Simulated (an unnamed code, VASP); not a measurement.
# Si62As (As-vacancy pair (E centre) in Si) in two plane-wave programs, part 2 of 2

Aim: how closely do two programs agree when they are given the same cell, functional and k mesh? Of the first pair: The structure shown is the start of the unnamed-code relaxation below; VASP solves that cell, so the two are compared at the walk's first step.

VASP 6.6.1 and the unnamed code.

So far: Starting point; the unnamed code: relaxation, r2SCAN.

## 3. VASP: single point, r2SCAN, start cell, pair 1

Level of this step: r2SCAN; plane waves and PAW (Si, As) (VASP).

The same cell, functional, mesh and smearing now go to VASP, with its own data sets.

Lines of VASP's logs that name or quote its potential files are left out.

Input file INCAR:

```
SYSTEM = Si62As
PREC = Accurate
ENCUT = 440
EDIFF = 1E-06
NELM = 120
ISMEAR = -1
SIGMA = 0.01
LREAL = Auto
ALGO = Normal
METAGGA = R2SCAN
LASPH = .TRUE.
NELECT = 254
NBANDS = 176
LORBIT = 11
LWAVE = .FALSE.
LCHARG = .FALSE.
ISIF = 2
ISYM = 0
GGA_COMPAT = .FALSE.
EFERMI = MIDGAP
LMIXTAU = .TRUE.
NCORE = 2
```

Input file POSCAR:

```
Si62As
1.0
   10.8884793459      0.0000000000      0.0000000000
    0.0000000000     10.8884793459      0.0000000000
    0.0000000000      0.0000000000     10.8884793459
Si As
62 1
Direct
    0.9899383563      0.0039659349      0.2521198703
    0.9962497059      0.2541496303      0.0094960000
    0.2570335040      0.9929065393      0.0046552873
    0.1281661980      0.1327716161      0.3678561416
    0.1232866369      0.3647509330      0.1286714109
    0.3665873694      0.1188817978      0.1213594624
    0.9949443813      0.0037230176      0.7590575082
    0.0067612747      0.2551455453      0.5070191002
    0.2563137525      0.0082984039      0.5035682051
    0.2588489091      0.2434366559      0.7497223203
    0.1271289549      0.1348711747      0.8794142594
    0.1151619946      0.3788088188      0.6281883615
    0.3743609985      0.1149858452      0.6204429274
    0.3736884528      0.3808636512      0.8657612051
    0.9925854660      0.5066265752      0.2452490302
    0.0022046237      0.7446183018      0.0093613623
    0.2494298711      0.5097439067      0.9948823892
    0.2527589861      0.7421885778      0.2572683394
    0.1195041988      0.6159473501      0.3719498262
    0.1220191505      0.8660366338      0.1306772925
    0.3711182133      0.6288661421      0.1345625917
    0.3682066038      0.8779454593      0.3831628704
    0.0055493516      0.5034574458      0.7588718073
    0.9995960868      0.7565090348      0.5088840989
    0.2424014333      0.4928754355      0.4963998946
    0.2486253511      0.7437974342      0.7590053429
    0.1222909975      0.6178067466      0.8828979415
    0.1151419735      0.8725282657      0.6292623407
    0.3692507349      0.6195657617      0.6326729180
    0.3731127985      0.8660195515      0.8688968128
    0.5095875029      0.0031546186      0.2455744200
    0.5033366759      0.2500064438      0.0105035787
    0.7602668598      0.0008119591      0.9960769545
    0.7444732862      0.2584793441      0.2456395347
    0.6250888470      0.1151960673      0.3699667210
    0.6210375008      0.3676855944      0.1322288406
    0.8647208394      0.1216918321      0.1227970369
    0.8720663096      0.3719902359      0.3851878547
    0.4990242280      0.9909185666      0.7561671137
    0.5109651057      0.2510713308      0.5002766527
    0.7582131295      0.0042272202      0.5060110622
    0.7455204480      0.2470246684      0.7596197538
    0.6146549750      0.1212005789      0.8749373257
    0.6186874022      0.3801919321      0.6176071779
    0.8788641367      0.1280524999      0.6151405341
    0.8779319588      0.3660310015      0.8693061445
    0.5021361410      0.5093852708      0.2446323233
    0.5014528500      0.7521612284      0.9892912503
    0.7442967693      0.4937786838      0.0070870319
    0.7465260981      0.7598942641      0.2466098263
    0.6213943917      0.6150159988      0.3779628789
    0.6309438427      0.8839759616      0.1273583717
    0.8700172631      0.6216720246      0.1342496003
    0.8828677260      0.8701352778      0.3809909417
    0.4933408816      0.4913632868      0.7515881456
    0.4962315516      0.7514318336      0.4897429504
    0.7539999608      0.5099536697      0.4974733228
    0.7593629686      0.7441963880      0.7503356291
    0.6357138385      0.6229180205      0.8765286407
    0.6359112949      0.8760299484      0.6238421164
    0.8661579547      0.6190528343      0.6221879828
    0.8808957335      0.8815931679      0.8815748917
    0.2428079180      0.2446971625      0.2564506862
```

Input file KPOINTS:

```
Points of the shifted mesh
1
Reciprocal
 0.2500000000  0.2500000000  0.2500000000 1
```

The projector-augmented-wave data sets are Si and As (PBE family, release 64).

Launch:

```console
$ mpirun -np 8 vasp_std
```

Numbers of over 12 decimals in the logs are rounded to 6 here.

Log:

```text
[banner, memory and clock lines left out]
running    8 mpi-ranks, on    1 nodes
[...]
|                                                                             |
|               ----> ADVICE to this user running VASP <----                  |
|                                                                             |
|     You enforced a specific xc type in the INCAR file but a different       |
|     [... a line on the potential file left out ...]
|     I HOPE YOU KNOW WHAT YOU ARE DOING!                                     |
|                                                                             |

 LDA part: xc-table for (None), standard interpolation
 POSCAR, INCAR and KPOINTS ok, starting setup
[...]
entering main loop
       N       E                     dE             d eps       ncg     rms          rms(c)
DAV:   1     0.365382045079E+03    0.36538E+03   -0.89710E+04   352   0.108E+03
DAV:   2    -0.517047489836E+03   -0.88243E+03   -0.83146E+03   416   0.172E+02
DAV:   3    -0.579740815007E+03   -0.62693E+02   -0.61218E+02   440   0.408E+01
DAV:   4    -0.581367475081E+03   -0.16267E+01   -0.16133E+01   440   0.770E+00
DAV:   5    -0.581412083062E+03   -0.44608E-01   -0.44502E-01   440   0.124E+00BRMIX: very serious problems
 the old and the new charge density differ
 old charge density:   253.00000 new  254.00000
    0.337E+01
DAV:   6    -0.566742623787E+03    0.14669E+02   -0.59333E+00   408   0.403E+00    0.228E+01
DAV:   7    -0.541002487540E+03    0.25740E+02   -0.17566E+01   416   0.577E+00    0.601E+00
DAV:   8    -0.541852565819E+03   -0.85008E+00   -0.20983E+00   400   0.316E+00    0.265E+00
DAV:   9    -0.541975786828E+03   -0.12322E+00   -0.52285E-01   424   0.136E+00    0.192E+00
[...]
DAV:  20    -0.543075890705E+03   -0.14589E-05   -0.27483E-05   392   0.114E-02    0.458E-02
DAV:  21    -0.543075880633E+03    0.10073E-04   -0.13310E-04   424   0.109E-02    0.112E-02
DAV:  22    -0.543075880158E+03    0.47431E-06   -0.58245E-06   416   0.466E-03
   1 F= -.54307588E+03 E0= -.54306587E+03  d E =-.200155E-01
```

From OUTCAR (step 3):

```text
  Total       18.5399859     15.7736318     15.7275502     -0.3281257      1.3437947      4.4878454
  in kB       23.0100884     19.5767496     19.5195575     -0.4072388      1.6677917      5.5698920
  external PRESSURE =      20.7021318 kB  Pullay stress =       0.0000000 kB

 POSITION                                       TOTAL-FORCE (eV/Angst)
 -----------------------------------------------------------------------------------
     10.77892      0.04318      2.74520         1.060196     -0.573242      0.152919
     10.84764      2.76730      0.10340        -0.160985     -0.943076     -0.939479
      2.79870     10.81124      0.05069        -1.578046     -0.567127     -1.156038
      1.39553      1.44568      4.00539        -2.228248     -2.278994      2.065758
      1.34240      3.97158      1.40104         0.063773      1.897893     -0.301567
      3.99158      1.29444      1.32142         1.200053      0.697497      0.966807
     10.83343      0.04054      8.26498         0.996078      0.775152     -1.154254
      0.07362      2.77815      5.52067        -0.441938     -0.632473     -1.354852
      2.79087      0.09036      5.48309        -2.777322     -1.439677     -1.049645
      2.81847      2.65065      8.16334        -1.188272      0.685149     -0.551356
      1.38424      1.46854      9.57548         0.135841     -1.092600      0.542506
      1.25394      4.12465      6.84002         2.099146      0.069451      0.722494
      4.07622      1.25202      6.75568         2.236577      2.028598      1.375792
      4.06890      4.14703      9.42682        -0.471490     -1.494079      2.402508
[...]
-----------------------------------------------------------------------------------
    total drift:                               -0.004970      0.009326     -0.023952

  FREE ENERGIE OF THE ION-ELECTRON SYSTEM (eV)
  ---------------------------------------------------
  free  energy   TOTEN  =      -543.0758801583 eV

  energy  without entropy=     -543.0558646105  energy(sigma->0) =     -543.06587238

[... 3 further parts left out ...]
[key lines of the parts left out:]
E-fermi :   6.3685
```

The cell is charged against a uniform background.

The run ends at a pressure of 2.07 GPa, with forces up to 3.9 eV/Å.

## 4. Differences

Known differences besides the potentials themselves: VASP keeps PBE cores, the unnamed code makes them for the functional; the cutoff is 500 eV in the unnamed code and 440 eV in VASP (PREC = Accurate, projectors in real space). Total energies have different zeros and are not compared.

Forces on 8 of the 63 atoms, those with the largest forces and the largest differences (eV/Å; atoms numbered as in POSCAR):

```
atom         unnamed x, y, z            VASP x, y, z
 Si4   -2.200, -2.249, 2.033   -2.228, -2.279, 2.066
 Si5    0.086, 1.887, -0.283    0.064, 1.898, -0.302
 Si9  -2.794, -1.442, -1.054  -2.777, -1.440, -1.050
Si13     2.247, 2.033, 1.377     2.237, 2.029, 1.376
Si17    0.920, -2.289, 1.821    0.917, -2.284, 1.816
Si34    1.170, -1.995, 1.778    1.163, -1.995, 1.771
Si61     2.594, 1.082, 1.257     2.590, 1.084, 1.254
As63    2.967, 2.194, -1.255    2.988, 2.215, -1.270
```

The forces differ by 7.0 meV/Å r.m.s., which is 0.6 % of the r.m.s. force of 1.228 eV/Å (both taken over all components). The cell carries a charge of -1 e against a uniform background, so its pressure also hangs on how the neutralising background is counted, and in a defect's cell a gap may be the spacing between its levels.

## 5. The unnamed code: relaxation, r2SCAN

This run makes the geometry at which the two programs are then compared.

The structure compared here is the end of the unnamed-code relaxation.

This is the run of step 2 again, met here at its other cell.

## 6. VASP: single point, r2SCAN, relaxed atoms in a fixed cell, pair 2

The same cell, functional, mesh and smearing now go to VASP, with its own data sets.

INCAR is that of step 3.

Input file POSCAR:

```
Si62As
1.0
   10.8884793500      0.0000000000      0.0000000000
    0.0000000000     10.8884793500      0.0000000000
    0.0000000000      0.0000000000     10.8884793500
Si As
62 1
Direct
    0.0009416063      0.9970301426      0.2503729343
    0.0010325729      0.2480963443      0.9993948263
    0.2486175538      0.9987192577      0.0009865967
    0.1246867485      0.1262479740      0.3729224533
    0.1247758863      0.3705572472      0.1286692986
    0.3697437399      0.1246335589      0.1269984277
    0.9989663023      0.9999462505      0.7505011081
    0.0014996275      0.2508247423      0.5019231251
    0.2509750516      0.0030702325      0.4988887909
    0.2495808618      0.2529786639      0.7463805378
    0.1268299001      0.1249264437      0.8728529679
    0.1242943684      0.3814390111      0.6249292898
    0.3767626977      0.1411303980      0.6101200977
    0.3751021317      0.3741235313      0.8761241131
    0.0014723969      0.4995849950      0.2531546515
    0.9988955819      0.7481012756      0.0022891795
    0.2509460583      0.4965580540      0.0054201698
    0.2494050650      0.7441733747      0.2552474081
    0.1239106687      0.6229973934      0.3837650051
    0.1267686887      0.8706001201      0.1271206560
    0.3766202642      0.6077829787      0.1435946416
    0.3750791847      0.8737357823      0.3764789488
    0.9985531024      0.4995457395      0.7546508384
    0.9983636794      0.7524914637      0.5019845805
    0.2552759482      0.4877089436      0.4893843921
    0.2500008807      0.7484569818      0.7508748384
    0.1259334922      0.6237479346      0.8791670219
    0.1259837433      0.8768110957      0.6261515173
    0.3662885021      0.6194703163      0.6217867879
    0.3732522482      0.8742065278      0.8765531458
    0.4981684667      0.0005251007      0.2507216372
    0.4981643821      0.2483547969      0.0029381384
    0.7476431762      0.9978638276      0.0002644448
    0.7557549045      0.2457671638      0.2481583287
    0.6244986121      0.1289089892      0.3731908785
    0.6241760048      0.3707596375      0.1316637353
    0.8780812206      0.1206069798      0.1228715378
    0.8755345266      0.3743760680      0.3767287403
    0.4966725263      0.0054471174      0.7452540250
    0.5016969198      0.2771874751      0.4731871359
    0.7460340214      0.0012797672      0.5013540620
    0.7476460767      0.2499795184      0.7499353917
    0.6227117720      0.1247659135      0.8753165139
    0.6241256601      0.3768493824      0.6229493048
    0.8739927170      0.1252794158      0.6251289411
    0.8721475528      0.3743872123      0.8784201264
    0.5011035470      0.4707769377      0.2800884473
    0.4965887895      0.7428520286      0.0078274256
    0.7458532300      0.4989046203      0.0037669616
    0.7475298322      0.7474427014      0.2523788846
    0.6239770795      0.6205190742      0.3793569436
    0.6226808783      0.8728733966      0.1271284324
    0.8739037565      0.6227150335      0.1276307462
    0.8720837272      0.8760281501      0.3767496452
    0.4966994259      0.5003511596      0.7484446754
    0.4967343064      0.7461975765      0.5028301289
    0.7540148178      0.5018614134      0.5042527069
    0.7463500470      0.7503244055      0.7528232011
    0.6212260073      0.6231747244      0.8773316594
    0.6213530783      0.8749387314      0.6256579812
    0.8761025429      0.6277388991      0.6301223732
    0.8743184294      0.8740319414      0.8763891595
    0.2626361090      0.2643148722      0.2667337800
```

KPOINTS is that of step 3.

Launch:

```console
$ mpirun -np 8 vasp_std
```

Log:

```text
[banner, memory and clock lines left out]
running    8 mpi-ranks, on    1 nodes
[...]
[... a notice as in an earlier step ...]

 LDA part: xc-table for (None), standard interpolation
 POSCAR, INCAR and KPOINTS ok, starting setup
[...]
entering main loop
       N       E                     dE             d eps       ncg     rms          rms(c)
DAV:   1     0.349374491664E+03    0.34937E+03   -0.89578E+04   352   0.108E+03
DAV:   2    -0.524363729711E+03   -0.87374E+03   -0.82182E+03   416   0.171E+02
DAV:   3    -0.586264749289E+03   -0.61901E+02   -0.60703E+02   440   0.403E+01
DAV:   4    -0.587747033669E+03   -0.14823E+01   -0.14715E+01   440   0.745E+00
DAV:   5    -0.587785756926E+03   -0.38723E-01   -0.38659E-01   432   0.115E+00BRMIX: very serious problems
 the old and the new charge density differ
 old charge density:   253.00000 new  254.00000
    0.328E+01
DAV:   6    -0.573064209123E+03    0.14722E+02   -0.37037E+00   416   0.380E+00    0.221E+01
DAV:   7    -0.543779194336E+03    0.29285E+02   -0.42445E+00   416   0.465E+00    0.121E+00
DAV:   8    -0.549383344396E+03   -0.56042E+01   -0.51227E+00   376   0.501E+00    0.171E+00
DAV:   9    -0.549539610876E+03   -0.15627E+00   -0.24418E-01   448   0.103E+00    0.157E+00
[...]
DAV:  20    -0.549879639306E+03    0.10422E-05   -0.23731E-07   224   0.114E-03    0.188E-03
DAV:  21    -0.549879638114E+03    0.11922E-05   -0.23962E-07   216   0.129E-03    0.517E-04
DAV:  22    -0.549879637756E+03    0.35796E-06   -0.81913E-08   200   0.734E-04
   1 F= -.54987964E+03 E0= -.54987964E+03  d E =-.236850E-07
```

Hardware: 8 MPI ranks of AMD EPYC 9R45 (Zen 5), shared host.

Parts of OUTCAR (step 6):

```text
  Total        5.0225206     -5.4968153     -5.7114292     -8.7315122      2.4420087     -8.4971934
  in kB        6.2334807     -6.8221306     -7.0884893    -10.8367324      3.0307918    -10.5459179
  external PRESSURE =      -2.5590464 kB  Pullay stress =       0.0000000 kB

 POSITION                                       TOTAL-FORCE (eV/Angst)
 -----------------------------------------------------------------------------------
      0.01025     10.85614      2.72618        -0.002272      0.002409     -0.001391
      0.01124      2.70139     10.88189        -0.003323     -0.002167     -0.000673
      2.70707     10.87453      0.01074        -0.000169     -0.000435     -0.000332
      1.35765      1.37465      4.06056        -0.005333     -0.010005      0.011014
      1.35862      4.03480      1.40101        -0.008887      0.012906     -0.010511
      4.02595      1.35707      1.38282         0.010707     -0.006946     -0.003455
     10.87722     10.88789      8.17182        -0.001157     -0.000787     -0.000684
      0.01633      2.73110      5.46518        -0.004116      0.001196     -0.001331
      2.73274      0.03343      5.43214        -0.002643     -0.004125     -0.000387
      2.71756      2.75455      8.12695        -0.002273     -0.001029      0.002831
      1.38098      1.36026      9.50404        -0.001589     -0.003221      0.004433
      1.35338      4.15329      6.80453         0.000213      0.003782      0.002954
      4.10237      1.53670      6.64328        -0.013890     -0.001814      0.004220
      4.08429      4.07364      9.53966        -0.001215      0.000042      0.002146
[...]
-----------------------------------------------------------------------------------
    total drift:                                0.002754      0.003505     -0.008794

  FREE ENERGIE OF THE ION-ELECTRON SYSTEM (eV)
  ---------------------------------------------------
  free  energy   TOTEN  =      -549.8796377560 eV

  energy  without entropy=     -549.8796377323  energy(sigma->0) =     -549.87963774

[... 1 part as in an earlier step ...]

[... 2 further parts left out ...]
[key lines of the parts left out:]
E-fermi :   6.1321
```

The run ends at a pressure of -0.26 GPa, with forces up to 0.027 eV/Å.

## 7. Differences

The two programs side by side:

```
              quantity  unnamed  VASP  difference
gap on the k mesh (eV)   0.346  0.345      +0.001
```

The largest component of a force difference here is 15 meV/Å. A gap on the mesh is an upper bound, since the band edges may lie between its points. The cell carries a charge of -1 e against a uniform background, so its pressure also hangs on how the neutralising background is counted, and in a defect's cell a gap may be the spacing between its levels.

## 8. Results

```json
{
 "r.m.s. force difference (single point, r2SCAN, start cell, pair 1)": "0.57 % of the r.m.s. force",
 "difference in gap on the k mesh (single point, r2SCAN, relaxed atoms in a fixed cell, pair 2)": "7.9e-4 eV"
}
```

**Reading.** The r.m.s. force difference is 0.57 % of the r.m.s. force (single point, r2SCAN, start cell, pair 1), within the 3 % picked in this series as the mark of a large difference. The data sets hold unlike numbers of valence electrons (264 in the unnamed code and 254 in VASP), so part of the differences may come from the potentials. How closely two codes agree says nothing of how well the functional describes the real material.

[Lines on the potential files, build, host, timing and source positions are cut from VASP's logs without a mark.]

[Logs are printed without paths, hosts, clocks, repeated set-up lines and the standing remarks that a program may print on its own settings, such as how far it seeks lower states.]

[Hosts, paths, dates, database ids (printed as entryN), source tags and the programs' standing remarks are cut or masked in the printed files.]

[VASP runs that did not converge can be left out without a line of their own.]
